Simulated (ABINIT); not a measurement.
The system is SiC (Moissanite 3C).

```xyz
2
Lattice="0.0000 2.1790 2.1790 2.1790 0.0000 2.1790 2.1790 2.1790 0.0000" Properties=species:S:1:pos:R:3 pbc="T T T"
Si    0.0000    0.0000    0.0000
C     3.2685    3.2685    3.2685
```

Base run:

- Program: ABINIT 10.8.3 (patched build)
- Functional: PW91
- Potentials or basis: PseudoDojo NC SR PBE v0.4.1 standard
- Cutoff: 1116 eV
- k mesh: 10 × 10 × 10
- Occupations: fermi-dirac, width 0.05 eV
- Spin: no spin polarisation

Its results: band gap on the k mesh 1.40 eV, indirect (least direct gap 4.58 eV); pressure 3.6 GPa.

Question: After a change of settings the same cell gave: band gap on the k mesh 1.61 eV, indirect (least direct gap 5.04 eV); pressure 3.6 GPa. Which change was it?
A. functional from PW91 to r2SCAN; cutoff from 1116 eV to 1333 eV
B. functional from PW91 to rSCAN; potentials or basis from PseudoDojo NC SR PBE v0.4.1 standard to SG15 NC PBE v1.2; cutoff from 1116 eV to 1333 eV
C. functional from PW91 to SOGGA; potentials or basis from PseudoDojo NC SR PBE v0.4.1 standard to JTH PAW PBE v2.0; cutoff from 1116 eV to 544 eV
D. functional from PW91 to HLE16; potentials or basis from PseudoDojo NC SR PBE v0.4.1 standard to JTH PAW PBE v2.0; cutoff from 1116 eV to 544 eV

Answer: A.

r2SCAN gives the wider gap, since meta-GGAs in the generalised Kohn-Sham scheme recover part of the derivative discontinuity.

Caveats: the potentials were made for another functional, which shifts forces and pressure; a meta-GGA on potentials with a model core is unreliable (some runs).

Cost: 15 timed runs behind this (inputs of 2 atoms) took 13 s to 6.8 min of wall time each (median 29 s), on one thread of AMD EPYC 9R45 (Zen 5) or Arm Neoverse V2. Among them: RPBE band structure (2 runs), 14 to 22 s each; HLE16 band structure, 29 s; SOGGA band structure (2 runs), 17 to 41 s each; SCAN band structure, 2.6 min; rSCAN band structure (2 runs), 3 to 3.5 min each; r2SCAN band structure (2 runs), 4.5 to 6.8 min each. This isn't a like-for-like benchmark. The hosts were shared with other jobs.
